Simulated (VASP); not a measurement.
**SiO2 (Quartz): relaxation of cell and atoms with PBEsol**

The system is SiO2 (Quartz).

```
Si O
1.0
     4.94926    0.00000    0.00000
    -2.47463    4.28619    0.00000
     0.00000    0.00000    5.44460
Si O
3 6
Direct
  0.53020 0.00000 0.33333
  0.00000 0.53020 0.66667
  0.46980 0.46980 0.00000
  0.14507 0.41281 0.88151
  0.58719 0.73227 0.21485
  0.26773 0.85493 0.54818
  0.41281 0.14507 0.11849
  0.73227 0.58719 0.78515
  0.85493 0.26773 0.45182
```

```yaml
Program: VASP 6.6.1
Task: relaxation of cell and atoms
Functional: PBEsol
Potentials_or_basis: VASP PAW PBE potentials, release 64 (Si, O)
Cutoff: 600 eV
k_mesh: 6 × 6 × 5
Occupations: gaussian, width 0.03 eV
Spin: no spin polarisation
Further_INCAR_settings: ALGO = Normal; EDIFF = 1e-07; IBRION = 2; EDIFFG = -0.005; NSW = 90; ISIF = 3
```

```yaml
Energy_gained_by_relaxing: 0.0 meV/atom
Ionic_steps: 3
Pressure_after_relaxing: 0.0 GPa
Largest_force_after_relaxing: 0.005 eV/Å
Band_gap_on_the_k_mesh: 5.71 eV, indirect (least direct gap 6.02 eV)
```

Forces in eV/Å, atoms in the order of the input:
```
Si   0.002  0.000  0.000
Si  -0.001  0.002  0.000
Si  -0.001 -0.002  0.000
O    0.002 -0.004  0.001
O    0.003  0.004  0.001
O   -0.005  0.001  0.001
O   -0.005 -0.001 -0.001
O    0.002  0.004 -0.001
O    0.003 -0.004 -0.001
```

Final structure:
```xyz
9
Lattice="4.9493 0.0000 0.0000 -2.4746 4.2862 0.0000 0.0000 0.0000 5.4444" Properties=species:S:1:pos:R:3 pbc="T T T"
Si    0.1494    4.2862    1.8148
Si   -1.3120    2.2725    3.6296
Si    1.1626    2.0138    0.0000
O    -0.3036    1.7693    4.7992
O     1.0942    3.1386    1.1696
O    -0.7906    3.6645    2.9844
O     1.6841    0.6217    0.6452
O     2.1710    2.5169    4.2748
O     3.5688    1.1476    2.4600
```

Levels at points of the mesh, in eV from the valence-band top:
```tsv
k point	band 20	band 21	band 22	band 23	band 24	band 25	band 26	band 27	band 28	band 29
(0.00, 0.00, 0.00)	-1.00	-1.00	-0.69	-0.31	-0.31	5.71	9.03	9.03	9.49	9.49
(0.50, 0.00, 0.00)	-1.09	-1.02	-0.76	-0.27	-0.04	7.94	8.71	9.39	9.42	10.26
```

Wall time 34 s on 4 MPI ranks on Intel(R) Xeon(R) Platinum 8559C (Emerald Rapids), on a shared host, peak memory 0.3 GiB a rank.

Caveat: the PAW data sets were made with another functional, which shifts forces and pressure a little; an odd mesh through Γ misses points on the zone boundary, where band edges often lie.
